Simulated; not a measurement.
HfN: the effect of functional

HfN:

```
Hf N
1.0
     0.00000    2.30025    2.30025
     2.30025    0.00000    2.30025
     2.30025    2.30025    0.00000
Hf N
1 1
Direct
  0.00000 0.00000 0.00000
  0.50000 0.50000 0.50000
```

The cell isn't the ideal one: volume scaled by 1.06.

Alike in all runs:

```yaml
Program: an electronic-structure code
Task: single point
Potentials_or_basis: all-electron LAPW, scalar-relativistic
Basis_error_allowed: 0.001 eV/atom
k_mesh: 10 × 10 × 10
Occupations: fermi-dirac, width 0.05 eV
Spin: no spin polarisation
```

```csv
functional,cutoff,pressure (GPa)
LDA,328 eV (chosen from the basis error),?
PBEsol,329 eV (chosen from the basis error),-16.0
r2SCAN,329 eV (chosen from the basis error),-12.5
```

Task: What does the run with functional LDA give?

Result: Pressure -21.8 GPa.

Timing: 3 timed runs behind this (inputs of 2 atoms) took 11 to 20 s of wall time each, on one thread of AMD EPYC 7R13 (Zen 3). The hosts were shared with other jobs. The program was a development build.
